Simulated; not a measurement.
Method: DFT PBE, scalar-relativistic, plane waves, PAW, and for the lanthanide a 4f-in-core norm-conserving potential. All cells share a 770 eV cutoff and Γ-centred k meshes spaced about 0.3 Å⁻¹ or finer (0.25 for metals, 2π included). No spin polarisation in the final relaxations.

Temperature and zero-point effects are left out. All come from trial cells, and lower structures may exist.

Question: Order these relaxed structures of ErB₂C₂ by energy, lowest first, with the energy over the lowest of them.
1. Space group P-3m1 (No. 164), trigonal, a = 2.952 Å, c = 5.712 Å. Er has 6 C at 2.50 Å and 6 B at 2.72 Å; B is surrounded by 4 C at 1.73–1.77 Å, 3 B at 2.26 Å and 3 Er at 2.72 Å; around C lie 4 B at 1.73–1.77 Å and 3 Er at 2.50 Å.
2. Space group P-3m1 (No. 164), trigonal, a = 2.853 Å, c = 7.616 Å. Er is surrounded by 6 C at 2.57 Å, 6 B at 2.66 Å and 6 Er at 2.85 Å; B is surrounded by 3 C at 1.65 Å and 3 Er at 2.66 Å; C has 3 B at 1.65 Å and 3 Er at 2.57 Å.
3. Space group Pmma (No. 51), orthorhombic, a = 6.079 Å, b = 3.354 Å, c = 5.786 Å. Around Er lie 4 C at 2.48 Å, 2 B at 2.75 Å and 4 C at 2.92 Å; around B on a site of symmetry mm2 lie 2 C at 1.48 Å, 2 B at 1.94 Å and 2 Er at 2.75 Å; B on a site of symmetry 2/m is surrounded by 2 C at 1.49 Å and 2 B at 1.94 Å; around C lie 2 B at 1.48–1.49 Å and 2 Er at 2.48 Å.
4. Space group Fddd (No. 70), orthorhombic, a = 5.959 Å, b = 7.558 Å, c = 7.708 Å. Around Er lie 6 C at 2.47–2.49 Å and 6 B at 2.57–2.71 Å; B is surrounded by 4 C at 1.73–1.79 Å, 1 B at 2.14 Å, 2 B at 2.45 Å and 3 Er at 2.57–2.71 Å; C has 4 B at 1.73–1.79 Å and 3 Er at 2.47–2.49 Å.

Answer: 1 (0 meV/atom), 2 (40 meV/atom), 4 (122 meV/atom), 3 (139 meV/atom). Forms: 1 P-3m1; 2 P-3m1; 4 Fddd; 3 Pmma. Cell 3 holds B–B chains (shortest 1.94 Å) (bonds between like non-metal atoms; other contacts aren't counted).

In P-3m1 at 8.6 Å³/atom, P-3m1 at 10.7 Å³/atom an odd number of valence electrons (the lanthanide is held trivalent, its 4f shell in the core) allows no gap without spin; another valence of the lanthanide, a larger cell or a magnetic state could open one. Cells relaxed within their symmetry can be saddle points. A cell as deposited in COD, relaxed alike (P4/mbm), lies 0.44 eV/atom below the lowest cell that the search refined. Some candidate types were left out of the draw beforehand, so a known form may be missing.

The lanthanide is trivalent by construction, without f bands, f moments or other valences.

Time and hardware: 9 of the runs behind this (PBE cell relaxation; inputs of 5 to 10 atoms) needed 14 s to 4.3 min of wall time each (median 81 s), on one thread of Intel Xeon 6975P-C (Granite Rapids). Launch command: `dft run input.yaml --threads 1 --pin off --max-ram 2816MiB --backend cpu --events-out ev --progress --plain --runs-dir out`. The hosts were shared, so the times are rough. The program was a development build.
